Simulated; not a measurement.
Barrier of one jump, Ag in AlP

Computed with DFT PBEsol, scalar-relativistic, plane waves, PAW. Run with 420 eV cutoff, 2×2×2 k-mesh, shifted by half a step, Gaussian smearing of 0.02 eV, no spin polarisation.

In a supercell of 32 host sites with charge +1, interstitial Ag hops to an equivalent place, moving 3.87 Å between the relaxed ends. Climbing-image nudged elastic band at fixed cell with images 0 (start) to 4 (end), the path measured over all atoms, converged to 0.05 eV/Å; the order of the saddle wasn't checked, and the small cell leaves errors of about a tenth of an eV.

Start:

```yaml
crystal:
  lattice:
    - [-5.47113, 5.47113, -5.47113]
    - [5.47113, -5.47113, -5.47113]
    - [-5.47113, -5.47113, 5.47113]
  atoms:
    - { symbol: Al, position: [0.49999, 0.24360, 0.24365] }
    - { symbol: Al, position: [0.24365, 0.24363, 0.50003] }
    - { symbol: Al, position: [0.00008, 0.25005, 0.75005] }
    - { symbol: Al, position: [0.74997, 0.99996, 0.24990] }
    - { symbol: Al, position: [0.75007, 0.25010, 0.00003] }
    - { symbol: Al, position: [0.50000, 0.01033, 0.50001] }
    - { symbol: Al, position: [0.24995, 0.00004, 0.74998] }
    - { symbol: Al, position: [0.99993, 0.74999, 0.24997] }
    - { symbol: Al, position: [0.98954, 0.98949, 0.98958] }
    - { symbol: Al, position: [0.75637, 0.75631, 0.50002] }
    - { symbol: Al, position: [0.50000, 0.75629, 0.75639] }
    - { symbol: Al, position: [0.24362, 0.49993, 0.24365] }
    - { symbol: Al, position: [0.25006, 0.75002, 0.99995] }
    - { symbol: Al, position: [0.01043, 0.49995, 0.50002] }
    - { symbol: Al, position: [0.75634, 0.49997, 0.75638] }
    - { symbol: Al, position: [0.49999, 0.49992, 0.01048] }
    - { symbol: P, position: [0.50002, 0.99815, 0.24866] }
    - { symbol: P, position: [0.24861, 0.99812, 0.49995] }
    - { symbol: P, position: [0.00180, 0.00186, 0.75050] }
    - { symbol: P, position: [0.75132, 0.75138, 0.24954] }
    - { symbol: P, position: [0.75045, 0.00188, 0.00176] }
    - { symbol: P, position: [0.50000, 0.76120, 0.50000] }
    - { symbol: P, position: [0.24954, 0.75143, 0.75130] }
    - { symbol: P, position: [0.99821, 0.50008, 0.24871] }
    - { symbol: P, position: [0.00187, 0.75039, 0.00181] }
    - { symbol: P, position: [0.76133, 0.50000, 0.50000] }
    - { symbol: P, position: [0.50000, 0.50000, 0.76143] }
    - { symbol: P, position: [0.23864, 0.23864, 0.23864] }
    - { symbol: P, position: [0.24867, 0.50008, 0.99823] }
    - { symbol: P, position: [0.99814, 0.24853, 0.49995] }
    - { symbol: P, position: [0.75140, 0.24951, 0.75133] }
    - { symbol: P, position: [0.50002, 0.24855, 0.99818] }
    - { symbol: Ag, position: [0.49997, 0.49981, 0.50007] }
```

Atom 33 jumps to (-0.001, -5.471, -2.734) Å.

(1) Give the energy along the band and the structure at its top.

Answers

(1)
```tsv
image	path (Å)	E − E(0) (eV)	Ag x (Å)	Ag y (Å)	Ag z (Å)	force on Ag (eV/Å)
0	0.00	0.000	-2.737	-2.735	-2.734	0.00
1	1.29	0.536	-2.023	-3.448	-2.041	0.02
2	2.52	0.217	-1.346	-4.125	-1.386	0.07
3	3.74	0.534	-0.679	-4.792	-2.076	0.07
4	4.97	0.000	-0.001	-5.471	-2.734	0.00
```

Barrier 0.54 eV. Image 1:
```yaml
crystal:
  lattice:
    - [-5.47113, 5.47113, -5.47113]
    - [5.47113, -5.47113, -5.47113]
    - [-5.47113, -5.47113, 5.47113]
  atoms:
    - { symbol: Al, position: [0.50448, 0.25069, 0.24884] }
    - { symbol: Al, position: [0.24084, 0.22683, 0.50000] }
    - { symbol: Al, position: [0.99756, 0.24725, 0.74570] }
    - { symbol: Al, position: [0.75186, 0.00155, 0.25431] }
    - { symbol: Al, position: [0.75193, 0.25631, 0.99978] }
    - { symbol: Al, position: [0.50220, 0.01031, 0.50000] }
    - { symbol: Al, position: [0.25214, 0.00211, 0.75459] }
    - { symbol: Al, position: [0.99756, 0.74753, 0.24542] }
    - { symbol: Al, position: [0.99372, 0.99330, 0.99146] }
    - { symbol: Al, position: [0.75553, 0.75307, 0.50000] }
    - { symbol: Al, position: [0.51606, 0.77696, 0.77513] }
    - { symbol: Al, position: [0.24093, 0.50183, 0.22488] }
    - { symbol: Al, position: [0.25216, 0.75654, 0.00023] }
    - { symbol: Al, position: [0.00318, 0.50188, 0.50000] }
    - { symbol: Al, position: [0.75564, 0.50185, 0.75117] }
    - { symbol: Al, position: [0.50227, 0.50185, 0.00855] }
    - { symbol: P, position: [0.50233, 0.00209, 0.24965] }
    - { symbol: P, position: [0.24857, 0.98769, 0.50001] }
    - { symbol: P, position: [0.00210, 0.00160, 0.74940] }
    - { symbol: P, position: [0.75271, 0.75221, 0.25061] }
    - { symbol: P, position: [0.76288, 0.01621, 0.01429] }
    - { symbol: P, position: [0.51024, 0.76605, 0.50000] }
    - { symbol: P, position: [0.25254, 0.75321, 0.75131] }
    - { symbol: P, position: [0.00124, 0.50191, 0.24870] }
    - { symbol: P, position: [0.00210, 0.75124, 0.99978] }
    - { symbol: P, position: [0.75213, 0.50192, 0.50000] }
    - { symbol: P, position: [0.51046, 0.50206, 0.76440] }
    - { symbol: P, position: [0.24606, 0.23766, 0.23561] }
    - { symbol: P, position: [0.24859, 0.50192, 0.98572] }
    - { symbol: P, position: [0.00106, 0.25049, 0.50000] }
    - { symbol: P, position: [0.75268, 0.25244, 0.75035] }
    - { symbol: P, position: [0.50232, 0.25147, 0.00023] }
    - { symbol: Ag, position: [0.37143, 0.50162, 0.50000] }
```

Cost: 1 run of about 19 core-minutes, on Arm Neoverse V2 (shared hosts).